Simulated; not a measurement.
# Ta3N5: the cell at several levels of theory, part 3 of 3

Plane waves. The steps go on from the part before.

### 4 Relaxing with PBEsol

Start: the result of step 2.

The input, input.yaml:

```yaml
crystal:
  lattice:
    - [1.9506736065, -5.152537502, 0.0]
    - [1.9506736065, 5.152537502, 0.0]
    - [0.0, 0.0, 10.340544135]
  atoms:
    - { symbol: Ta, position: [0.8022747076, 0.1977252924, 0.25] }
    - { symbol: Ta, position: [0.1977252924, 0.8022747076, 0.75] }
    - { symbol: Ta, position: [0.8666234382, 0.1333765618, 0.5595117771] }
    - { symbol: Ta, position: [0.1333765618, 0.8666234382, 0.0595117771] }
    - { symbol: Ta, position: [0.1333765618, 0.8666234382, 0.4404882229] }
    - { symbol: Ta, position: [0.8666234382, 0.1333765618, 0.9404882229] }
    - { symbol: "N", position: [0.2367475268, 0.7632524732, 0.25] }
    - { symbol: "N", position: [0.7632524732, 0.2367475268, 0.75] }
    - { symbol: "N", position: [0.9530649175, 0.0469350825, 0.1192404886] }
    - { symbol: "N", position: [0.0469350825, 0.9530649175, 0.6192404886] }
    - { symbol: "N", position: [0.0469350825, 0.9530649175, 0.8807595114] }
    - { symbol: "N", position: [0.9530649175, 0.0469350825, 0.3807595114] }
    - { symbol: "N", position: [0.6914246063, 0.3085753937, 0.0739309116] }
    - { symbol: "N", position: [0.3085753937, 0.6914246063, 0.5739309116] }
    - { symbol: "N", position: [0.3085753937, 0.6914246063, 0.9260690884] }
    - { symbol: "N", position: [0.6914246063, 0.3085753937, 0.4260690884] }
kpoints:
  mp_grid: { grid: [6, 6, 2] }
hamiltonian:
  xc: pbesol
scf:
  occupations: { method: fermi_dirac, width: 0.02 }
relax:
  f_tol: 0.005
  cell: {}
output:
  write_density: true
  write_potential: true
  elf: true
  volumetric_format: npy
```

On the command line:

```console
> dft run input.yaml --threads 8 --pin off --max-ram 20275MiB --backend cpu --events-out ev --progress --plain --runs-dir out
```

The log of the run:

```text
Warning: RAYON_NUM_THREADS=8 ignored (pool sized by the plan → 8); use --threads N
Engine: dft, x86_64-unknown-linux-gnu
Pseudopotentials: kind: paw
Pseudopotential: Ta, paw, valence charge 13, recommended cutoff 420 eV (normal), Ta.paw
Pseudopotential: N, paw, valence charge 5, recommended cutoff 420 eV (normal), N.paw
Functional definition: PBEsol
  exchange = pbesol_x
  correlation = pbesol_c
Crystal: 16 atoms, lattice volume = 207.864 Å³
Basis set: ecut = 420 eV, 4117 PW (Γ), exchange–correlation on 80×80×144 points (8 copies of the dense FFT grid, shifted against one another)
Bands: 80, of which v1, the nominal top of the filled ones, is band 64 counted from 1 (63 counted from 0)
Symmetry: 8 space group operations
Space group: Cmcm (ITA 63), of the structure as read, at distance tolerance 5.9e-5 Å
k-points: 26 of 72
Non-local potential: Ta, projectors of the file, l = 0: 3, l = 1: 2, l = 2: 2, l = 3: 1
Non-local potential: N, projectors of the file, l = 0: 2, l = 1: 2, l = 2: 1
PAW form: soft (Blöchl's): semilocal exchange-correlation on the pseudo side does not see the compensation charge
PAW frozen core: Ta, regenerated for the run's functional, and the local potential with it (the file was generated under x = pbe(κ = 0.804, μ = 0.2195149727645171), c = pbe(β = 0.06672455060314922))
PAW frozen core: N, regenerated for the run's functional, and the local potential with it (the file was generated under x = pbe(κ = 0.804, μ = 0.2195149727645171), c = pbe(β = 0.06672455060314922))
PAW one-centre angular grid: Ta, 590 points (default); XC on 64 Gauss nodes
PAW one-centre angular grid: N, 110 points (default); XC on 64 Gauss nodes
Initial density: superposition of atomic densities (neutral atoms: chi_scale 0, normalization atom), corrected by the library's trained network
Initial wavefunctions: pseudopotential atomic-orbital guess
Functional: x = pbesol(κ = 0.804, μ = 0.12345679012345678), c = pbesol(β = 0.046)
SCF iter   1: F=—  HF=-62642.046055 eV  |F-HF|=—  |Δ(HF+E_count)|=         —  Δρ=1.27e-2  dr2=2.86e-1  ethr=1.77e-3  ⟨swp⟩=7.2  Hψ=7863  notcnv=0  defer=72
preconditioner: auto → Resta (q_TF=auto, 2.516 Å⁻¹)  ε∞=7.4  [insulator: Δε(μ)=1.089 eV  Ē_g=9.082 eV  σ=0.020 eV  W_gap=1.00  n_scr=68 (ndim 8)  ℏωp=23.0 eV  f_vac=0.063  D(μ)=0.00/eV (n_scr^D=0)  ε∞_Penn≈7.4]
SCF iter   2: F=—  HF=-62641.983592 eV  |F-HF|=—  |Δ(HF+E_count)|=   6.25e-2  Δρ=3.66e-3  dr2=1.99e-2  ethr=2.24e-4  ⟨swp⟩=2.0  Hψ=3436  notcnv=0  defer=255
SCF iter   3: F=—  HF=-62641.981364 eV  |F-HF|=—  |Δ(HF+E_count)|=   2.23e-3  Δρ=2.03e-3  dr2=5.72e-3  ethr=1.55e-5  ⟨swp⟩=2.0  Hψ=2754  notcnv=0  defer=256
SCF iter   4: F=—  HF=-62641.981073 eV  |F-HF|=—  |Δ(HF+E_count)|=   2.91e-4  Δρ=6.83e-4  dr2=1.15e-3  ethr=4.47e-6  ⟨swp⟩=2.2  Hψ=2765  notcnv=0  defer=256
SCF iter   5: F=—  HF=-62641.981003 eV  |F-HF|=—  |Δ(HF+E_count)|=   7.02e-5  Δρ=1.72e-4  dr2=8.92e-5  ethr=8.95e-7  ⟨swp⟩=2.3  Hψ=2821  notcnv=0  defer=256
SCF iter   6: F=—  HF=-62641.980909 eV  |F-HF|=—  |Δ(HF+E_count)|=   9.44e-5  Δρ=4.73e-5  dr2=1.21e-5  ethr=6.97e-8  ⟨swp⟩=2.0  Hψ=2803  notcnv=0  defer=256
SCF iter   7: F=—  HF=-62641.980918 eV  |F-HF|=—  |Δ(HF+E_count)|=   8.97e-6  Δρ=1.88e-5  dr2=1.47e-6  ethr=9.48e-9  ⟨swp⟩=2.0  Hψ=2683  notcnv=0  defer=256
SCF iter   8: F=—  HF=-62641.980919 eV  |F-HF|=—  |Δ(HF+E_count)|=   1.64e-6  Δρ=1.21e-5  dr2=3.90e-7  ethr=1.14e-9  ⟨swp⟩=2.0  Hψ=2865  notcnv=0  defer=256
SCF iter   9: F=—  HF=-62641.980919 eV  |F-HF|=—  |Δ(HF+E_count)|=   1.16e-7  Δρ=6.74e-6  dr2=1.16e-7  ethr=3.05e-10  ⟨swp⟩=2.0  Hψ=2860  notcnv=0  defer=256
SCF iter  10: F=-62641.980919 eV  HF=-62641.980919 eV  |F-HF|=8.33e-9  |Δ(HF+E_count)|=   3.22e-8  Δρ=1.73e-6  dr2=9.35e-9  ethr=7.81e-11  ⟨swp⟩=8.8  Hψ=12607  notcnv=0
SCF 1 converged in 10 iterations: F = -62641.980919 eV  dr2 = 9.35e-9
relax step   1: F+E_penalty+E_count = -62641.98091932 eV  Δ(F+E_penalty+E_count) = +0.000e0 eV  max|allowed force component| = 9.505e-2 eV/Å  Δτ_max = 0.0000 Å  P = -6.125 GPa  Ω = 207.864 Å³  (10 SCF iters, dr2 threshold 1.00e-7 eV, accepted)
[... from here on, the SCF cycles and remarks between the steps are left out ...]
relax step   2: F+E_penalty+E_count = -62642.08752394 eV  Δ(F+E_penalty+E_count) = -1.066e-1 eV  max|allowed force component| = 3.294e-2 eV/Å  Δτ_max = 0.0147 Å  P = +2.097 GPa  Ω = 201.204 Å³  energy of the carried Pulay correction = +2.028e-2 eV  (7 SCF iters, dr2 threshold 1.60e-6 eV, accepted)
relax step   3: F+E_penalty+E_count = -62642.09392687 eV  Δ(F+E_penalty+E_count) = -6.403e-3 eV  max|allowed force component| = 2.321e-2 eV/Å  Δτ_max = 0.0079 Å  P = -0.016 GPa  Ω = 202.904 Å³  energy of the carried Pulay correction = +1.504e-2 eV  (6 SCF iters, dr2 threshold 1.60e-6 eV, accepted)
relax step   4: F+E_penalty+E_count = -62642.09434114 eV  Δ(F+E_penalty+E_count) = -4.143e-4 eV  max|allowed force component| = 1.460e-2 eV/Å  Δτ_max = 0.0029 Å  P = -0.068 GPa  Ω = 202.916 Å³  energy of the carried Pulay correction = +1.501e-2 eV  (5 SCF iters, dr2 threshold 3.14e-7 eV, accepted)
relax step   5: F+E_penalty+E_count = -62642.09456034 eV  Δ(F+E_penalty+E_count) = -2.192e-4 eV  max|allowed force component| = 7.624e-3 eV/Å  Δτ_max = 0.0020 Å  P = -0.004 GPa  Ω = 202.869 Å³  energy of the carried Pulay correction = +1.515e-2 eV  (5 SCF iters, dr2 threshold 8.93e-8 eV, accepted)
relax step   6: F+E_penalty+E_count = -62642.09458471 eV  Δ(F+E_penalty+E_count) = -2.437e-5 eV  max|allowed force component| = 1.360e-3 eV/Å  Δτ_max = 0.0005 Å  P = -0.001 GPa  Ω = 202.865 Å³  energy of the carried Pulay correction = +1.516e-2 eV  (5 SCF iters, dr2 threshold 3.63e-9 eV, accepted)
relax step   7: F+E_penalty+E_count = -62642.08112441 eV  Δ(F+E_penalty+E_count) = +1.346e-2 eV  max|allowed force component| = 1.588e-3 eV/Å  Δτ_max = 0.0000 Å  P = -0.107 GPa  Ω = 202.865 Å³  stress off target by 1.14e-1 GPa  SCF on the basis re-selected at this cell (its energy is not comparable with the rows above)  (6 SCF iters)
relax step   8: F+E_penalty+E_count = -62642.08141362 eV  Δ(F+E_penalty+E_count) = -2.892e-4 eV  max|allowed force component| = 1.070e-3 eV/Å  Δτ_max = 0.0002 Å  P = +0.000 GPa  Ω = 202.781 Å³  energy of the carried Pulay correction = +2.601e-4 eV  (5 SCF iters, dr2 threshold 3.27e-8 eV, accepted)
relax step   9: F+E_penalty+E_count = -62642.08124375 eV  Δ(F+E_penalty+E_count) = +1.699e-4 eV  max|allowed force component| = 1.143e-3 eV/Å  Δτ_max = 0.0000 Å  P = -0.001 GPa  Ω = 202.781 Å³  stress off target by 4.05e-3 GPa  SCF on the basis re-selected at this cell (its energy is not comparable with the rows above)  (5 SCF iters)
basis re-selected at this cell: Δ(F+E_penalty+E_count) = +1.699e-4 eV, ΔP = -0.001 GPa vs the last step (what re-selecting the basis moved, of the pressure what is left beyond the Pulay correction that the steps carried, after the strain that the cell walked since its last selection, with what the two solves' SCF thresholds leave and, on support functions, any second-order correction that the steps lacked; it is no measure of the basis error at this ecutwfc). This SCF's stress stands 4.05e-3 GPa from its target on what of the cell is left free (relax.cell.stress_tol is 5.00e-2 GPa) and its largest allowed force component is 1.14e-3 eV/Å (relax.f_tol is 5.00e-3 eV/Å): within both
SCF converged after 5 iterations
Free energy (F): -62642.081244 eV
Harris-Foulkes:  -62642.081244 eV  (|F-HF|=7.28e-11)
Internal energy: -62642.081244 eV  (E = F + TS)
E sigma→0 (E₀):  -62642.081244 eV
Fermi energy:    12.486076 eV
--- Per-component energies (eV) ---
  E_band       = -999.040916
  E_kinetic    = 3491.589536
  E_local      = -7457.302816  (includes V_loc(G=0)·N_el)
  E_nonlocal   = 561.494535
  E_hartree    = 2633.847139
  E_xc         = -1894.125948
  E_vxc        = -1978.624445  (∫ρ·V_xc dr)
  E_paw        = -50860.656475  (= ΣΔE_a)
  E_vpaw       = -883.893010  (= ΣTr[D̂ρ^β])
  E_aug_tail   = 0.001724  (compensation charges beyond the density's cutoff)
  E_ewald      = -9118.491806
  E_core_change = 1.562867  (= ΣΔE_core)
  E_smearing   = -0.000000  (= −TS)
  E_closure    = 0.000000  (closes the sum)
  Σ components = -62642.081244   (vs F -62642.081244, Δ=0.00e0)
--- Forces (eV/Å), atoms counted from 1 ---
  atom   1  Ta     0.00000000     0.00017760     0.00000000
  atom   2  Ta     0.00000000    -0.00017760    -0.00000000
  atom   3  Ta     0.00000000     0.00114327     0.00028270
  atom   4  Ta     0.00000000    -0.00114327     0.00028270
  atom   5  Ta     0.00000000    -0.00114327    -0.00028270
  atom   6  Ta     0.00000000     0.00114327    -0.00028270
  atom   7  N      0.00000000     0.00000444     0.00000000
  atom   8  N      0.00000000    -0.00000444    -0.00000000
  atom   9  N     -0.00000000     0.00036913     0.00044626
  atom  10  N     -0.00000000    -0.00036913     0.00044626
  atom  11  N     -0.00000000    -0.00036913    -0.00044626
  atom  12  N     -0.00000000     0.00036913    -0.00044626
  atom  13  N     -0.00000000     0.00023841    -0.00013318
  atom  14  N      0.00000000    -0.00023841    -0.00013318
  atom  15  N      0.00000000    -0.00023841     0.00013318
  atom  16  N     -0.00000000     0.00023841     0.00013318
  max |Σ_I F_I| component: 3.12e-17 eV/Å
--- Stress (GPa, compression-positive) ---
       -0.004052      -0.000000       0.000000
       -0.000000       0.002303       0.000000
        0.000000       0.000000      -0.000953
  P = ⅓ Tr σ = -0.0009 GPa (-0.009 kbar)
--- Band table (eV; the first three rows and the last of 26) ---
  k-point 0: bands = ["-56.1189", "-56.1181", "-55.9407", "-55.9401", "-55.9151", "-55.9149", "-22.8736", "-22.8583", "-22.8234", "-22.7007", "-22.6914", "-22.6867", "-22.6845", "-22.6468", "-22.5161", "-22.5145", "-22.4883", "-22.4751", "-22.4738", "-22.4711", "-22.4594", "-22.4178", "-22.3610", "-22.3402", "-3.6254", "-2.7359", "-2.5268", "-1.8758", "-1.7573", "-1.6603", "-1.1963", "-1.0771", "-0.8644", "-0.8205", "6.0444", "6.4406", "6.7899", "6.9296", "7.0157", "7.1879", "7.2199", "7.3429", "7.5137", "7.5733", "7.6253", "7.6770", "7.9746", "8.0231", "8.3814", "8.6184", "8.9209", "8.9831", "9.3168", "9.5547", "10.1496", "10.1695", "10.4907", "10.7937", "10.8874", "10.9785", "11.0590", "11.3655", "11.6042", "11.8694", "13.3184", "13.5910", "13.9904", "14.3132", "14.6989", "14.8834", "15.0018", "15.4273", "15.6458", "15.7186", "15.8999", "15.9569", "16.3151", "17.1899", "17.3419", "17.6172"]
[... 3 lines left out ...]
--- Relaxed structure (7 steps of the walk, 7 accepted, 2 SCFs on fresh bases) ---
  F+E_penalty+E_count = -62642.08124375 eV   max|allowed force component| = 1.143e-3 eV/Å   (the final SCF, on the basis selected at the relaxed cell)
  cell:  # Å, volume = 202.7812 Å³
    - [1.938821368300956, -5.107389794507776, 0.0]
    - [1.938821368300956, 5.107389794507776, 0.0]
    - [0.0, 0.0, 10.239080868668557]
  atoms:
    - { symbol: Ta, position: [0.8012148513610944, 0.19878514863890567, 0.25] }
    - { symbol: Ta, position: [0.19878514863890567, 0.8012148513610944, 0.7499999999999999] }
    - { symbol: Ta, position: [0.8663144832075309, 0.13368551679246915, 0.5593354987899933] }
    - { symbol: Ta, position: [0.13368551679246915, 0.8663144832075309, 0.059335498789993245] }
    - { symbol: Ta, position: [0.13368551679246915, 0.8663144832075309, 0.4406645012100068] }
    - { symbol: Ta, position: [0.8663144832075309, 0.13368551679246915, 0.9406645012100068] }
    - { symbol: N, position: [0.2358444341470876, 0.7641555658529124, 0.25] }
    - { symbol: N, position: [0.7641555658529124, 0.2358444341470876, 0.7499999999999999] }
    - { symbol: N, position: [0.9529828103933788, 0.0470171896066211, 0.11988825451300576] }
    - { symbol: N, position: [0.0470171896066211, 0.9529828103933788, 0.6198882545130058] }
    - { symbol: N, position: [0.0470171896066211, 0.9529828103933788, 0.8801117454869946] }
    - { symbol: N, position: [0.9529828103933788, 0.0470171896066211, 0.3801117454869942] }
    - { symbol: N, position: [0.6913151198874596, 0.3086848801125403, 0.07332908064997061] }
    - { symbol: N, position: [0.3086848801125403, 0.6913151198874596, 0.5733290806499707] }
    - { symbol: N, position: [0.3086848801125403, 0.6913151198874596, 0.9266709193500295] }
    - { symbol: N, position: [0.6913151198874596, 0.3086848801125403, 0.4266709193500293] }
```

It took 33 s on 8 threads of AMD EPYC 7R43 (Zen 3), shared host; peak memory 1.3 GiB.

Step by step:

| step | energy change (meV/atom) | largest force (eV/Å) | pressure (GPa) | volume (Å³/atom) |
| --- | --- | --- | --- | --- |
| 1 | 0.0 | 0.0951 | -6.13 | 12.992 |
| 2 | -6.7 | 0.0329 | 2.10 | 12.575 |
| 3 | -7.1 | 0.0232 | -0.02 | 12.682 |
| 4 | -7.1 | 0.0146 | -0.07 | 12.682 |
| 5 | -7.1 | 0.0076 | 0.00 | 12.679 |
| 6 | -7.1 | 0.0014 | 0.00 | 12.679 |
| 7 | -6.3 | 0.0016 | -0.11 | 12.679 |
| 8 | -6.3 | 0.0011 | 0.00 | 12.674 |
| 9 | -6.3 | 0.0011 | 0.00 | 12.674 |

Step 7 solves the same cell on a plane-wave basis chosen anew, so the energy can jump there without a move.

The table lists every geometry solved, with passes on a fresh basis, whose energies don't compare exactly with the rows above.

```
                       before   after   change
                a (Å)   3.901   3.878  -0.61 %
                b (Å)  10.305  10.215  -0.88 %
                c (Å)  10.341  10.239  -0.98 %
     volume (Å³/atom)  12.991  12.674  -2.45 %
shortest distance (Å)   1.958   1.947  -0.56 %
          space group    Cmcm    Cmcm     same
```

The maps below are laid out on this run's own conventional cell (a, b, c = 3.878, 10.215, 10.239 Å).

Density in a lattice plane of the grid's cell (edges 10.21 and 10.24 Å, at 0.000 of the third edge), which holds Ta and N.

Ten even steps from ' ' (0.01 e/Å³) to '@' (4.42 e/Å³):
```
..::%%%%@@==                  ::**##--    ..::::
++::**@@%%::                  ::**##--    ..**%%
==..........                    ..::........++##
        ..====..                  ..++%%##::....
        ::##%%==                  ..@@##@@==    
        ..====..                  ..++%%##::....
==..........                    ..::........++##
++::**@@%%::                  ::**##--    ..**%%
..::%%%%@@==                  ::**##--    ..::::
  ..--##++........              ........++##--..
..::::..    --##**::                  ==@@%%%%::
++%%**..    --##**::                  ::%%@@**::
==##++........::..                    ..........
  ....::##%%++..                  ..====..      
      ==@@##@@..                  ==%%##::      
  ....::##%%++..                  ..====..      
==##++........::..                    ..........
++%%**..    --##**::                  ::%%@@**::
..::::..    --##**::                  ==@@%%%%::
  ..--##++........              ........++##--..
```
Columns run along the first of these edges and rows up along the second, over one cell in 24 and 20 even steps from the bottom left corner. Atoms in the plane (fractional): Ta at (0.20, 0.25), Ta at (0.80, 0.75), Ta at (0.13, 0.56), Ta at (0.87, 0.06), Ta at (0.87, 0.44), Ta at (0.13, 0.94), N at (0.76, 0.25), N at (0.24, 0.75), N at (0.05, 0.12), N at (0.95, 0.62), N at (0.95, 0.88), N at (0.05, 0.38), N at (0.31, 0.07), N at (0.69, 0.57), N at (0.69, 0.93), N at (0.31, 0.43).

ELF in the same plane.

Ten even steps from ' ' (0.00) to '@' (0.84):
```
##::##..++##..----..      ..**@@**==@@==..--##%%
@@==####%%++              ..**@@**++@@++::%%##::
@@##::==----**++::          --##@@%%==::..**@@++
##==..--%%@@%%@@**::          ::::::##%%%%==##%%
    ..**@@==..@@%%--              ==@@  ==**....
##==..--%%@@%%@@**::          ::::::##%%%%==##%%
@@##::==----**++::          --##@@%%==::..**@@++
@@==####%%++              ..**@@**++@@++::%%##::
##::##..++##..----..      ..**@@**==@@==..--##%%
::..++%%%%--**@@@@%%--      --%%@@@@**--%%%%++..
##%%##--..==@@==**@@**..      ..----..##++..##::
@@::##%%::++@@++**@@**..              ++%%####==
@@++@@**..::==%%@@##--          ::++**----==::##
##%%##==%%%%##::::::          ::**@@%%@@%%--..==
  ....**==  @@==              --%%@@..==@@**..  
##%%##==%%%%##::::::          ::**@@%%@@%%--..==
@@++@@**..::==%%@@##--          ::++**----==::##
@@::##%%::++@@++**@@**..              ++%%####==
##%%##--..==@@==**@@**..      ..----..##++..##::
::..++%%%%--**@@@@%%--      --%%@@@@**--%%%%++..
```
Columns run along the first of these edges and rows up along the second, over one cell in 24 and 20 even steps from the bottom left corner. Atoms in the plane (fractional): Ta at (0.20, 0.25), Ta at (0.80, 0.75), Ta at (0.13, 0.56), Ta at (0.87, 0.06), Ta at (0.87, 0.44), Ta at (0.13, 0.94), N at (0.76, 0.25), N at (0.24, 0.75), N at (0.05, 0.12), N at (0.95, 0.62), N at (0.95, 0.88), N at (0.05, 0.38), N at (0.31, 0.07), N at (0.69, 0.57), N at (0.69, 0.93), N at (0.31, 0.43).

Both are smooth fields of the valence electrons: close to the nuclei they are not physical.

The highest ELF values outside the cores: 0.85 beside N, off the lines to its neighbours, 0.7 Å from N; 0.85 in the shell around N, 0.7 Å from N.

### 5 Results

What follows sums up all 3 parts.

```
 level  a (Å)   b (Å)   c (Å)  volume (Å³/atom)  space group  SCF geometries
   PBE  3.901  10.305  10.341            12.991         Cmcm              10
r2SCAN  3.872  10.260  10.297            12.785         Cmcm               7
PBEsol  3.878  10.215  10.239            12.674         Cmcm               9
```

**Reading.** From the start to the first minimum the volume moved by +2.1 %. PBEsol gives the smallest cell and PBE the largest; they differ by 2.5 % in volume, a mean of 0.8 % in length.
